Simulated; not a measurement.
Input and command of a calculation (plane waves; scalar-relativistic PAW potentials unless the input names others):

```yaml
crystal:
  lattice:
    - [0.0, 3.3119196582, 3.3119196582]
    - [3.3119196582, 0.0, 3.3119196582]
    - [3.3119196582, 3.3119196582, 0.0]
  Atoms:
    - { symbol: In, position: [0.0, 0.0, 0.0] }
    - { symbol: Sb, position: [0.75, 0.75, 0.75] }
basis:
  ecutwfc: 420
kpoints:
  mp_grid: { grid: [12, 12, 12] }
hamiltonian:
  xc: lda
scf:
  occupations: { method: fermi_dirac, width: 0.15 }
  max_iter: 80
output:
  forces: true
  eigenvalues: true
  stress: true
```

```bash
dft run input.yaml --threads 1 --pin off --max-ram 3072MiB --backend cpu --events-out ev --progress --plain --runs-dir out
```

Question: What will the program do with this input?

Answer: The program refuses it, because of a misspelt key (the key crystal.atoms typed as Atoms). With the key spelt rightly it is accepted.

Abridged log:
```
Error: YAML parse error: error: line 6 column 3: unknown field `Atoms`, expected one of checkpoint, saddle_side, structure_sha256, lattice, periodic, space_group, setting, atoms, reduce_to_primitive, conventional_axes, supercell, defects, symmetry, host
 --> <input>:6:3
  |
4 |     - [3.3119196582, 0.0, 3.3119196582]
5 |     - [3.3119196582, 3.3119196582, 0.0]
6 |   Atoms:
  |   ^ unknown field `Atoms`, expected one of checkpoint, saddle_side, structure_sha256, lattice, periodic, space_group, setting, atoms, reduce_to_primitive, conventional_axes, supercell, defects, symmetry, host
7 |     - { symbol: In, position: [0.0, 0.0, 0.0] }
8 |     - { symbol: Sb, position: [0.75, 0.75, 0.75] }
  |
```